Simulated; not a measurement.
TiRu: equation of state with PBE

Crystal: TiRu.

```xyz
2
Lattice="3.0670 0.0000 0.0000 0.0000 3.0670 0.0000 0.0000 0.0000 3.0670" Properties=species:S:1:pos:R:3 pbc="T T T"
Ru    0.0000    0.0000    0.0000
Ti    1.5335    1.5335    1.5335
```

| Item | Value |
| --- | --- |
| Program | unnamed code |
| Task | equation of state |
| Functional | PBE |
| Potentials or basis | all-electron LAPW, scalar-relativistic |
| Basis error allowed | 0.0005 eV/atom |
| k mesh | 9 × 9 × 9 |
| Occupations | fermi-dirac, width 0.05 eV |
| Spin | no spin polarisation |

* Equilibrium volume: 14.63 Å³/atom
* Bulk modulus: 216 GPa
* Pressure derivative of the bulk modulus: 4.3

Energy against volume, from the lowest point:
| volume (Å³/atom) | energy (meV/atom) |
| --- | --- |
| 13.559 | 60.22 |
| 13.848 | 30.85 |
| 14.136 | 11.68 |
| 14.425 | 1.71 |
| 14.713 | 0.00 |
| 15.002 | 5.73 |
| 15.290 | 18.15 |

All runs of the series together: 3 min on 1 thread of Intel(R) Xeon(R) Processor @ 2.50GHz (Skylake/Cascade Lake) (shared host).

PBE usually gives volumes a little too large and moduli too small. Zero-point motion and thermal expansion aren't in these numbers.
